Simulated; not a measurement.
# AlNi: strain energy, fitted

AlNi, Pm-3m, a = 2.862 Å. The structure is a Materials Project entry; whether it is the stable form wasn't checked. The program: PBEsol, PAW, 420 eV, Γ-centred 18×18×18 mesh on 2 atoms, Gaussian smearing 0.10 eV; no spin polarisation. Series: uniaxial strain along c, with a, b and atoms relaxed; x is the strain in per cent. y is the free energy over the unstrained cell, V0 = 11.726 Å³/atom.

```
x (%) y (meV/atom)
 -4.5         10.15
 -3.0          4.12
 -1.5          0.89
  0.0          0.00
  1.5          0.76
  3.0          2.95
  4.5             ?
```

**Question.** Fit y = c2 x² + c3 x³ to the other rows, turn c2 into a modulus, and predict the missing energy.

**Answer.** Least squares on the rows shown. y = 0.3946 x² − 0.02338 x³. In eV per unit strain² c2 is 3.946; this is Young's modulus along the axis (E = ½ Y V0 ε²): 2 × 3.946 × 160.2 / (11.726) = 108 GPa. At x = 4.5 the fit asked for gives 5.86 meV/atom. The run gave 6.47 meV/atom, so the fit is 0.61 meV/atom too low, 6 % of the span of the series, against an rms of 0.05 meV/atom on the fitted rows. The row lies outside the fitted range. With a term in x⁴ added, a fit to the same known rows predicts 6.27 meV/atom, so most of the miss is curvature that the known rows already hold.

Wall-clock times with 2 atoms in the input, where recorded: PBEsol single point, 3.2 s on one thread of Arm Neoverse V2; PBEsol cell relaxation (6 runs), 23 to 37 s each on one thread of Intel Xeon 6975P-C (Granite Rapids). This isn't a like-for-like benchmark. The hosts were shared, and the program was a development build.
